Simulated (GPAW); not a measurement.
# Mg2Ge (Fm-3m) in GPAW: single point with PBE

Aim: the single point of Mg2Ge with PBE.

Program: GPAW 26.7.0. These are calculated values, not measurements. Logs are shortened: lines on timing, memory, paths and dates and some standing lists are left out, and cuts for length are marked. The log counts tension as positive stress, the text compression.

**1. The structure**

The structure is cubic, space group Fm-3m (No. 225). The conventional cell has a = 6.378 Å, b = 6.378 Å, c = 6.378 Å, α = 90.00°, β = 90.00°, γ = 90.00°. Ge (site symmetry m-3m) is surrounded by 8 Mg at 2.76 Å. Around Mg (site symmetry -43m) lie 4 Ge at 2.76 Å.

**2. Single point, PBE**

File run.py:

```python
from ase.io import read
from gpaw import PW
from gpaw.dft import DFT

atoms = read('Mg2Ge.xyz')

dft = DFT(atoms,
          mode=PW(800),
          xc='PBE',
          kpts={'size': (7, 7, 7), 'gamma': True},
          occupations={'name': 'fermi-dirac', 'width': 0.05},
          nbands=22,
          convergence={'density': 1e-05, 'energy': 1e-05},
          maxiter=150,
          txt='gpaw.txt')
print(f'Energy: {dft.calculate_energy():.6f} eV')
print('Forces (eV/A):')
print(dft.calculate_forces().round(4))
print('Stress (eV/A^3):', dft.calculate_stress().round(6))
dft.write_gpw_file('gs.gpw')
```

File Mg2Ge.xyz:

```xyz
3
Lattice="0.0000000000 3.1890000000 3.1890000000 3.1890000000 0.0000000000 3.1890000000 3.1890000000 3.1890000000 0.0000000000" Properties=species:S:1:pos:R:3 pbc="T T T"
Ge     0.0000000000      0.0000000000      0.0000000000
Mg     4.7835000000      4.7835000000      4.7835000000
Mg     1.5945000000      1.5945000000      1.5945000000
```

Potentials or basis: GPAW PAW data sets (gpaw-data 1.2.1), pw.

Launch:

```sh
$ OMP_NUM_THREADS=1 python run.py
```

gpaw.txt:

```text
Diagonalizing LCAO Hamiltonian
Converting LCAO to pw mode

                      Mg

            Mg

       Ge

Atoms  # Å, Bohr magnetons
|   | symbol |        x |        y |        z |    initial magnetic moments |
|---|--------|----------|----------|----------|-----------------------------|
| 0 |     Ge | 0.000000 | 0.000000 | 0.000000 | ( 0.0000,  0.0000,  0.0000) |
| 1 |     Mg | 4.783500 | 4.783500 | 4.783500 | ( 0.0000,  0.0000,  0.0000) |
| 2 |     Mg | 1.594500 | 1.594500 | 1.594500 | ( 0.0000,  0.0000,  0.0000) |

Unit cell  # Å
| periodic |        x |        y |        z |  lengths |    angles |
|----------|----------|----------|----------|----------|-----------|
|      yes | 0.000000 | 3.189000 | 3.189000 | 4.509927 | 60.000000 |
|      yes | 3.189000 | 0.000000 | 3.189000 | 4.509927 | 60.000000 |
|      yes | 3.189000 | 3.189000 | 0.000000 | 4.509927 | 60.000000 |

Number of symmetries: 48
Symmetry operations  # r_c * U_cc + t_c -> r_c
|    | kind |            matrix            |
|----|------|------------------------------|
|  0 |  σ   |  1, 0, 0,  1, 0,-1,  1,-1, 0 |
|  1 |  C2  |  1, 0, 0,  1,-1, 0,  1, 0,-1 |
|  2 |  E   |  1, 0, 0,  0, 1, 0,  0, 0, 1 |
|  3 |  σ   |  1, 0, 0,  0, 0, 1,  0, 1, 0 |
|  4 |  C4  |  1, 0,-1,  1, 0, 0,  1,-1, 0 |
|  5 |  S6  |  1, 0,-1,  1,-1, 0,  1, 0, 0 |
|  6 |  σ   |  1, 0,-1,  0, 1,-1,  0, 0,-1 |
|  7 |  C3  |  1, 0,-1,  0, 0,-1,  0, 1,-1 |
|  8 |  S6  |  1,-1, 0,  1, 0, 0,  1, 0,-1 |
|  9 |  C4  |  1,-1, 0,  1, 0,-1,  1, 0, 0 |
| 10 |  C3  |  1,-1, 0,  0,-1, 1,  0,-1, 0 |
| 11 |  σ   |  1,-1, 0,  0,-1, 0,  0,-1, 1 |
| 12 |  σ   |  0, 1, 0,  1, 0, 0,  0, 0, 1 |
| 13 |  C4  |  0, 1, 0,  0, 1,-1, -1, 1, 0 |
| 14 |  C3  |  0, 1, 0,  0, 0, 1,  1, 0, 0 |
| 15 |  S6  |  0, 1, 0, -1, 1, 0,  0, 1,-1 |
| 16 |  C2  |  0, 1,-1,  1, 0,-1,  0, 0,-1 |
| 17 |  σ   |  0, 1,-1,  0, 1, 0, -1, 1, 0 |
| 18 |  S4  |  0, 1,-1,  0, 0,-1,  1, 0,-1 |
| 19 |  C4  |  0, 1,-1, -1, 1, 0,  0, 1, 0 |
| 20 |  C3  |  0, 0, 1,  1, 0, 0,  0, 1, 0 |
| 21 |  σ   |  0, 0, 1,  0, 1, 0,  1, 0, 0 |
| 22 |  S6  |  0, 0, 1,  0,-1, 1, -1, 0, 1 |
| 23 |  C4  |  0, 0, 1, -1, 0, 1,  0,-1, 1 |
| 24 |  S4  |  0, 0,-1,  1, 0,-1,  0, 1,-1 |
| 25 |  C3  |  0, 0,-1,  0, 1,-1,  1, 0,-1 |
| 26 |  C2  |  0, 0,-1,  0,-1, 0, -1, 0, 0 |
| 27 |  S6  |  0, 0,-1, -1, 0, 0,  0,-1, 0 |
| 28 |  S4  |  0,-1, 1,  1,-1, 0,  0,-1, 0 |
| 29 |  C4  |  0,-1, 1,  0, 0, 1, -1, 0, 1 |
| 30 |  C2  |  0,-1, 1,  0,-1, 0,  1,-1, 0 |
| 31 |  σ   |  0,-1, 1, -1, 0, 1,  0, 0, 1 |
| 32 |  C3  |  0,-1, 0,  1,-1, 0,  0,-1, 1 |
| 33 |  S6  |  0,-1, 0,  0, 0,-1, -1, 0, 0 |
| 34 |  S4  |  0,-1, 0,  0,-1, 1,  1,-1, 0 |
| 35 |  C2  |  0,-1, 0, -1, 0, 0,  0, 0,-1 |
| 36 |  C2  | -1, 1, 0,  0, 1, 0,  0, 1,-1 |
| 37 |  S6  | -1, 1, 0,  0, 1,-1,  0, 1, 0 |
| 38 |  S4  | -1, 1, 0, -1, 0, 1, -1, 0, 0 |
| 39 |  C3  | -1, 1, 0, -1, 0, 0, -1, 0, 1 |
| 40 |  S6  | -1, 0, 1,  0, 0, 1,  0,-1, 1 |
| 41 |  C2  | -1, 0, 1,  0,-1, 1,  0, 0, 1 |
| 42 |  C3  | -1, 0, 1, -1, 1, 0, -1, 0, 0 |
| 43 |  S4  | -1, 0, 1, -1, 0, 0, -1, 1, 0 |
| 44 |  C2  | -1, 0, 0,  0, 0,-1,  0,-1, 0 |
| 45 |  i   | -1, 0, 0,  0,-1, 0,  0, 0,-1 |
| 46 |  σ   | -1, 0, 0, -1, 1, 0, -1, 0, 1 |
| 47 |  C2  | -1, 0, 0, -1, 0, 1, -1, 1, 0 |

BZ-sampling:
  Number of BZ points: 343
  Number of IBZ points: 20

  Monkhorst-Pack size: [7, 7, 7]
  Monkhorst-Pack shift: [0, 0, 0]

K-points  # in reciprocal-cell coordinates
|     |                                coordinates |     weight |
|-----|--------------------------------------------|------------|
|   0 | (  0.00000000,   0.00000000,   0.00000000) | 0.00291545 |
|   1 | (  0.14285714,   0.14285714,   0.00000000) | 0.01749271 |
|   2 | (  0.14285714,   0.14285714,   0.14285714) | 0.02332362 |
|   3 | (  0.28571429,   0.14285714,   0.14285714) | 0.03498542 |
|   4 | (  0.28571429,   0.28571429,   0.00000000) | 0.01749271 |
|   5 | (  0.28571429,   0.28571429,   0.14285714) | 0.06997085 |
|   6 | (  0.28571429,   0.28571429,   0.28571429) | 0.02332362 |
|   7 | (  0.42857143,  -0.28571429,  -0.28571429) | 0.03498542 |
|   8 | (  0.42857143,   0.28571429,  -0.42857143) | 0.13994169 |
|   9 | (  0.42857143,   0.28571429,  -0.28571429) | 0.06997085 |
| ... |                                            |            |
|  19 | (  0.42857143,   0.42857143,   0.42857143) | 0.02332362 |

Plane wave coefficients: 3383
Cutoff: 800.0 eV

Spin-components: 1 (collinear spins)
Bands:           22
Projectors:      15
Spin-degeneracy: 2
Datatype:        complex128

Parallelization:
  kpt:    1
  domain: 1
  band:   1

Density:
  Valence electrons: 24.0
  Components: 1
  Grid points: [30 30 30]
  Charge: 0.0  # |e|

Potential:
  Grid points: [30 30 30]

species:
  Ge:
    name:    Germanium
    Z:       32.0
    valence: 4
    core:    28
    charge:  0.0  # [|e|]
    compensation charges:
      type: gauss
      rc: 0.32  # [Å]
      lmax: 2
    cutoffs:
      filter: 1.77  # [Å]
      core: 3.42  # [Å]
    projectors
    | kind |    occ | energy [eV] | rcut [Å] |
    |------|--------|-------------|----------|
    |   4s |  2.000 |     -11.726 |    1.005 |
    |   4p |  2.000 |      -3.896 |    1.005 |
    |    s |        |      15.485 |    1.005 |
    |    p |        |      23.315 |    1.005 |
    |    d |        |       0.000 |    1.005 |

    Using partial waves for Ge as LCAO basis

  Mg:
    name:    Magnesium
    Z:       12.0
    valence: 10
    core:    2
    charge:  0.0  # [|e|]
    compensation charges:
      type: gauss
      rc: 0.33  # [Å]
      lmax: 2
    cutoffs:
      filter: 1.86  # [Å]
      core: 0.54  # [Å]
    projectors
    | kind |    occ | energy [eV] | rcut [Å] |
    |------|--------|-------------|----------|
    |   2s |  2.000 |     -79.840 |    1.090 |
    |   3s |  2.000 |      -4.705 |    1.090 |
    |   2p |  6.000 |     -46.613 |    1.085 |
    |   3p |  0.000 |      -1.330 |    1.085 |
    |    d |        |       0.000 |    1.037 |

    Using partial waves for Mg as LCAO basis

Reference energy: -67996.927630  # eV

eigensolver:
  PPCG
  Converge bands: occupied
  niter=2

density mixing:
  MSR1-Mixer
  Pratt-step length: 0.05
  Maximum mixing coefficient: 0.75
  Old densities: 10
  SVD Regularization: 0.005
  Good broyden scale: 1.0
  Trust region scale: 1.0
  Backstep threshold: 4.0
  History deletion threshold: 6.0
  Fourier metric: weight=20.0, sigma=0.015

occupation numbers:
  Fermi-Dirac:
    width: 0.0500  # eV

poisson solver:
  ecut: 6400.0  # eV

xc functional:
  name: PBE with 2 nearest neighbor stencil

convergence criteria:
[... 6 lines left out ...]
|iter     | |      energy | eigst |  dens |
|---------|-|-------------|-------|-------|
|iter:   1| |   -8.861590 | +0.24 |       |
|iter:   2| |   -8.800413 | -1.99 | -1.17 |
|iter:   3| |   -8.550294 | -1.69 | -1.20 |
|iter:   4| |   -8.553771 | -3.29 | -1.84 |
|iter:   5| |   -8.554462 | -3.90 | -2.30 |
|iter:   6| |   -8.554471 | -5.55 | -3.52 |
|iter:   7| |   -8.554474c| -6.60 | -3.93 |
|iter:   8| |   -8.554474c| -7.83c| -4.79 |
|iter:   9| |   -8.554474c| -8.93c| -5.75c|
SCF steps: 9
Energy contributions relative to reference atoms: (reference = -67996.927630)

Energy contributions:
  Kinetic:          10.491510
  Coulomb:          -6.267051
  Zero:             -0.049827
  External:          0.000000
  Xc:              -12.728709
  Entropy:          -0.000794
  Spinorbit:         0.000000
  ----------------------------
  Free energy:      -8.554871
  Extrapolated:     -8.554474

Forces  # eV/Ang
|        x |       y |        z |
|----------|---------|----------|
| -0.00000 | 0.00000 |  0.00000 |  # Ge   0
| -0.00000 | 0.00000 | -0.00000 |  # Mg   1
|  0.00000 | 0.00000 | -0.00000 |  # Mg   2

Stress tensor  # eV/Ang^3
|         x |         y |         z |
|-----------|-----------|-----------|
| -0.007129 | -0.000000 | -0.000000 |
| -0.000000 | -0.007129 |  0.000000 |
| -0.000000 |  0.000000 | -0.007129 |

Writing to gs.gpw (mode='')

  __  _  _
 | _ |_)|_||  |
 |__||  | ||/\| - 26.7.0

Input parameters:
  mode=PW(ecut=800.0),
  convergence={'density': 1e-05, 'energy': 1e-05},
  kpts=MonkhorstPack(size=(7, 7, 7), gamma=True),
  maxiter=150,
  nbands=22,
  occupations=Occupations(name='fermi-dirac', width=0.05),
  xc=XC(name='PBE')
# Writing to gs.gpw (mode='')
```

Run time: 30 s. Hardware: 1 thread of Arm Neoverse V1, shared host; peak memory 0.2 GiB.

What came out:

```yaml
Free_energy: -8.5549 eV
Pressure: 1.1 GPa
Band_gap_on_the_k_mesh: 0.27 eV, indirect (least direct gap 1.08 eV)
```

Levels at points of the mesh, in eV from the valence-band top:
```
           k point  band 8  band 9  band 10  band 11  band 12  band 13  band 14  band 15  band 16  band 17
(0.00, 0.00, 0.00)  -42.99   -9.75     0.00     0.00     0.00     1.08     2.81     2.81     2.81     6.09
```

Caveat: an odd mesh through Γ misses points on the zone boundary, where band edges often lie.
